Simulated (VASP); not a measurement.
SrMn2P2:

```
Sr Mn P
1.0
     3.85173    0.00000    0.00000
    -1.92586    3.33569    0.00000
     0.00000    0.00000    7.12575
Sr Mn P
1 2 2
Direct
  0.00000 0.00000 0.00000
  0.33333 0.66667 0.61223
  0.66667 0.33333 0.38777
  0.33333 0.66667 0.29406
  0.66667 0.33333 0.70594
```

The cell is a database's computed one.

* Program: VASP 6.6.1
* Task: relaxation of cell and atoms
* Functional: LDA
* Potentials or basis: VASP PAW LDA potentials, release 64 (Sr_sv, Mn_pv, P)
* Cutoff: 800 eV
* k mesh: 6 × 6 × 3
* Occupations: fermi-dirac, width 0.05 eV
* Spin: collinear spin, ferromagnetic start
* Starting moments: [0.0, 4.0, 4.0, 0.0, 0.0] μB

At the start: pressure -9.0 GPa; volume 18.31 Å³/atom.

How do energy, volume and symmetry change on relaxing?

Over 17 steps the energy falls by 53.8 meV/atom and the volume is 16.71 Å³/atom (-8.7 %); space group P-3m1 (No. 164, to 0.05 Å); moment 2.40 μB per cell.

The path:
| step | energy change (eV) | largest force (eV/Å) | pressure (GPa) | volume (Å³) |
| --- | --- | --- | --- | --- |
| 1 | 0.0000 | 0.7099 | -8.95 | 91.55 |
| 2 | -0.1292 | 0.7714 | 8.50 | 78.65 |
| 3 | -0.2564 | 0.2629 | 0.03 | 83.60 |
| 4 | -0.2563 | 0.2489 | -0.19 | 83.76 |
| 5 | -0.2662 | 0.1584 | -0.06 | 83.40 |
| 6 | -0.2662 | 0.1604 | -0.04 | 83.39 |
| 7 | -0.2678 | 0.0712 | 0.25 | 83.30 |
| 8 | -0.2681 | 0.0390 | 0.40 | 83.25 |
| 9 | -0.2686 | 0.0175 | -0.18 | 83.72 |
| 10 | -0.2687 | 0.0230 | -0.06 | 83.59 |
| 11 | -0.2687 | 0.0243 | -0.06 | 83.58 |
| 12 | -0.2685 | 0.0312 | 0.16 | 83.42 |
| 13 | -0.2687 | 0.0243 | 0.01 | 83.57 |
| 14 | -0.2688 | 0.0191 | -0.01 | 83.57 |
| 15 | -0.2688 | 0.0117 | -0.02 | 83.57 |
| 16 | -0.2688 | 0.0105 | -0.02 | 83.57 |
| 17 | -0.2688 | 0.0098 | -0.02 | 83.57 |

Final structure:
```
CELL_PARAMETERS angstrom
3.71999 0.00000 0.00000
-1.86000 3.22161 0.00000
0.00000 0.00000 6.97329
ATOMIC_POSITIONS crystal
Sr 0.00000 0.00000 0.00000
Mn 0.33333 0.66667 0.61328
Mn 0.66667 0.33333 0.38672
P 0.33333 0.66667 0.29970
P 0.66667 0.33333 0.70030
```

Caveat: the moment fell far below its start of 4 μB, so a state of higher moment may lie lower in energy; only a ferromagnetic start was run, and an antiferromagnetic order may lie lower in energy.

Time and hardware: the LDA cell relaxation behind this (5 atoms in its input) took 17 min on one MPI rank of Intel Xeon 6975P-C (Granite Rapids). Launch command: `mpirun -np 1 vasp_std > vasp.out`. The host was shared with other jobs.
